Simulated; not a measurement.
**EuAl₂Ge₂**

**What was measured.** A measured cell of trigonal EuAl2Ge2 (space group P-3m1) at 293 K, from the Crystallography Open Database (2000), has a, c = 4.214, 7.320 Å and 22.51 Å³/atom.

Level of theory: DFT, PBE+U (U_eff = 6 eV on Eu 4f), scalar-relativistic, collinear spin; plane waves to 420 eV with PAW datasets, 8×8×4 k-mesh, Gaussian smearing of 0.05 eV; PAW files: the program's generated set soft_2.

```cif
data_structure
_symmetry_space_group_name_H-M 'P 1'
_symmetry_Int_Tables_number 1
_cell_length_a 4.2537
_cell_length_b 4.2537
_cell_length_c 7.3277
_cell_angle_alpha 90.000
_cell_angle_beta 90.000
_cell_angle_gamma 120.000
_cell_volume 114.83
loop_
_atom_site_label
_atom_site_type_symbol
_atom_site_fract_x
_atom_site_fract_y
_atom_site_fract_z
_atom_site_occupancy
Eu1 Eu 0.00000 0.00000 0.00000 1
Al1 Al 0.33333 0.66667 0.62761 1
Al2 Al 0.66667 0.33333 0.37239 1
Ge1 Ge 0.33333 0.66667 0.26726 1
Ge2 Ge 0.66667 0.33333 0.73274 1
```

The chain of runs began from a measured cell (COD), expanded in volume.

Magnetic state: ferromagnetic, site spin moments Eu 6.90 μB.

The cell above was scaled in volume, and shape and atoms were relaxed at each volume within its symmetry. Energies are counted from the cell above.

The cell is relaxed to zero pressure at this level.

```tsv
V (Å³/atom)	ΔE (meV/atom)	P from the stress (GPa)
21.702	13.05	3.44
22.047	6.73	2.42
22.506	1.61	1.15
22.965	0.00	0.00
23.424	1.47	-0.99
23.884	5.56	-1.87
24.573	16.32	-3.09
25.262	31.94	-4.14
```

Question: Do the energies and the pressures agree? Compare −ΔE/ΔV between neighbouring points (1 meV/Å³ = 0.1602 GPa) with the mean of their pressures.

Answer: 
```csv
interval (Å³/atom),−ΔE/ΔV (GPa),mean P (GPa)
21.70 to 22.05,2.9,2.9
22.05 to 22.51,1.8,1.8
22.51 to 22.97,0.6,0.6
22.97 to 23.42,-0.5,-0.5
23.42 to 23.88,-1.4,-1.4
23.88 to 24.57,-2.5,-2.5
24.57 to 25.26,-3.6,-3.6
```
They differ by 0.02 GPa at most.

Question: What do the two routes give for V0, B0 and B0′?

Answer: A third-order Birch–Murnaghan fit of the energies: V0 = 22.98 Å³/atom, B0 = 53 GPa, B0′ = 4.4. A polynomial of P in ln V, with B = −dP/d ln V at P = 0: V0 = 22.97 Å³/atom, B0 = 53 GPa, B0′ = 4.6.

B0·V0 = 53.4 GPa × 22.98 Å³ = 7.65 eV/atom sets the scale: near the minimum ΔE ≈ ½ B0 V0 x², with x = V/V0 − 1, and a pressure of 0.5 GPa squeezes the volume by about 1 %. At the ends of the curve: x = −5.5 % predicts 11.8 meV/atom and the run gives 13.0; x = +9.9 % predicts 37.9 meV/atom and the run gives 31.9. The lopsidedness is anharmonic: atoms resist being pushed together more than being pulled apart.

**Comparison.** The computed cell (4.254, 7.328 Å, 22.97 Å³/atom) differs from the database's by +2.0 % in volume, about +0.7 % in length. The axes miss by +0.9 %, +0.1 %. PBE tends to overestimate volumes, and a Hubbard U, which takes the open shell out of the bonding, usually adds to that.

For elements this heavy, spin–orbit coupling would shift levels and gaps; it isn't included here. The run wasn't fully tested for a lower electronic state. Site moments are of spin, integrated over atomic spheres. Only parallel moments were tried, so the real magnetic order may be another.

Run times: 8 of the runs behind this (inputs of 5 atoms) took 14 to 29 s of wall time each (median 19 s), on 4 threads of Intel Xeon Platinum 8488C (Sapphire Rapids). Launch command: `dft run input.yaml --threads 4 --pin off --max-ram 7168MiB --backend cpu --events-out ev --progress --plain --runs-dir out`. The hosts were shared, and the program was a development build.
